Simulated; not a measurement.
Crystal: VO2.

```
V O
1.0
     4.47875    0.00000    0.00000
     0.00000    4.52951    0.00000
     0.00000    0.00000    3.03751
V O
2 4
Direct
  0.50000 0.50000 0.00000
  0.00000 0.00000 0.50000
  0.79027 0.19167 0.00000
  0.20973 0.80833 0.00000
  0.70973 0.69167 0.50000
  0.29027 0.30833 0.50000
```

The cell is a database's computed one.

```yaml
Program: an electronic-structure code
Task: relaxation of cell and atoms
Functional: BLYP
Dispersion: D3(BJ)
Potentials_or_basis: built-in PAW
Cutoff: "420 eV (not typed: the program's choice for these potentials)"
k_mesh: 6 × 6 × 9
Occupations: fermi-dirac, width 0.05 eV
Spin: collinear spin, ferromagnetic start
Starting_moments: "[2.0, 2.0, 0.0, 0.0, 0.0, 0.0] μB"
```

At the start: volume 10.27 Å³/atom.

Task: Where does the relaxation end?

Result: It ends after 10 steps and the volume is 9.84 Å³/atom (-4.2 %); space group P4_2/mnm (No. 136, to 0.05 Å); moment 2.00 μB per cell.

Step by step:
```csv
step,energy change (eV),largest force (eV/Å),volume (Å³)
1,0.0000,0.2216,61.62
2,-0.2234,0.4729,60.01
3,-0.2879,0.1315,58.37
4,-0.2940,0.0628,58.99
5,-0.2948,0.0021,59.08
6,-0.2948,0.0005,59.09
7,-0.2888,0.0006,59.09
8,-0.2893,0.0011,59.06
9,-0.2894,0.0001,59.05
10,-0.2890,0.0001,59.05
```

Final structure:
```yaml
crystal:
  lattice:
    - [4.55731, 0.00000, 0.00000]
    - [0.00000, 4.55905, 0.00000]
    - [0.00000, 0.00000, 2.84194]
  atoms:
    - { symbol: V, position: [0.50000, 0.50000, 0.00000] }
    - { symbol: V, position: [0.00000, 0.00000, 0.50000] }
    - { symbol: O, position: [0.79916, 0.20060, 0.00000] }
    - { symbol: O, position: [0.20084, 0.79940, 0.00000] }
    - { symbol: O, position: [0.70084, 0.70060, 0.50000] }
    - { symbol: O, position: [0.29916, 0.29940, 0.50000] }
```

Caveat: the plane-wave basis is chosen anew once the cell has moved, so the energies of steps on either side of that aren't comparable; the pressure holds a Pulay correction of +1.0 GPa for the finite cutoff; the PAW data sets come from PBE, with cores solved anew for the run's functional, which leaves a small shift of forces and pressure.

Time and hardware: the BLYP+D3(BJ) cell relaxation behind this (6 atoms in its input) took 91 s of wall time on 2 threads of Intel Xeon Platinum 8175M (Skylake/Cascade Lake), with a peak memory of 0.61 GiB. Launch command: `dft run input.yaml --threads 2 --pin off --max-ram 5632MiB --backend cpu --events-out ev --progress --plain --runs-dir out`. The host was shared with other jobs. The program was a development build.
